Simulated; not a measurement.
**Sn: equation of state with PBEsol+D3(BJ)**

Sn:

```xyz
1
Lattice="-1.7265 1.7755 2.3383 1.7265 -1.7755 2.3383 1.7265 1.7755 -2.3383" Properties=species:S:1:pos:R:3 pbc="T T T"
Sn    0.0000    0.0000    0.0000
```

This isn't the form of Sn at room conditions, which is tetragonal (white tin).

| Item | Value |
| --- | --- |
| Program | unnamed code |
| Task | equation of state |
| Functional | PBEsol |
| Dispersion | D3(BJ) |
| Potentials or basis | built-in PAW |
| Cutoff | 420 eV |
| Density cutoff | 1680 eV |
| k mesh | 11 × 11 × 11 |
| Occupations | cold, width 0.05 eV |
| Spin | no spin polarisation |
| Driver | calculator |
| Eos | birch |

```
Equilibrium volume                        : 25.56 Å³/atom (rough: see the caveat)
Bulk modulus at fixed shape and positions : 69 GPa (rough)
```

Energy against volume, from the lowest point:
```tsv
volume (Å³/atom)	energy (meV/atom)
26.953	0.00
27.526	13.16
28.100	29.64
28.673	48.96
29.247	70.71
29.820	94.55
30.394	120.09
```

Wall time 17 s on 2 threads of Arm Neoverse V1 (shared host), peak memory 0.49 GiB.

Caveat: the minimum lies near or beyond the end of the volumes run; the cell was scaled at fixed shape and fractional positions, which overstates the stiffness of a crystal with free parameters, most of all of layers and chains; the thresholds are loose for stress.
